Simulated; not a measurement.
Input of a run:

File input.yaml:

```yaml
crystal:
  lattice:
    - [3.571, 0.0, 0.0]
    - [0.0, 3.571, 0.0]
    - [0.0, 0.0, 3.571]
  atoms:
    - { symbol: Co, position: [0.5, 0.5, 0.0], spin: 2.0 }
    - { symbol: Co, position: [0.5, 0.0, 0.5], spin: 2.0 }
    - { symbol: Co, position: [0.0, 0.5, 0.5], spin: 2.0 }
    - { symbol: Ti, position: [0.0, 0.0, 0.0], spin: 1.0 }
kpoints:
  mp_grid: { grid: [8, 8, 8] }
scf:
  occupations: { method: fermi_dirac, width: 0.05 }
hamiltonian:
  xc: pbe
  pseudopotentials: { kind: all_electron, lapw: { basis_error: 0.001 } }
magnetization:
  spin_polarized: true
output:
  forces: true
  stress: true
  eigenvalues: true
  populations: true
```

Potentials or basis: all-electron LAPW, scalar-relativistic.

The run is started by

```console
$ dft run input.yaml --threads 4 --pin off --max-ram 12288MiB --backend cpu --events-out ev --progress --plain --runs-dir out
```

Q: Estimate the absolute moment.

A: 3.75 μB per cell.

Q: Predict the site moments.

A: Co +1.04; Ti -0.39 μB.

Q: Predict the net moment.

A: 2.57 μB per cell.

Caveat: the starting moments weren't kept.

The PBE single point behind this (4 atoms in its input) took 14 s of wall time on 4 threads of Intel Xeon Platinum 8488C (Sapphire Rapids), with a peak memory of 0.79 GiB. The host was shared, and the program was a development build.
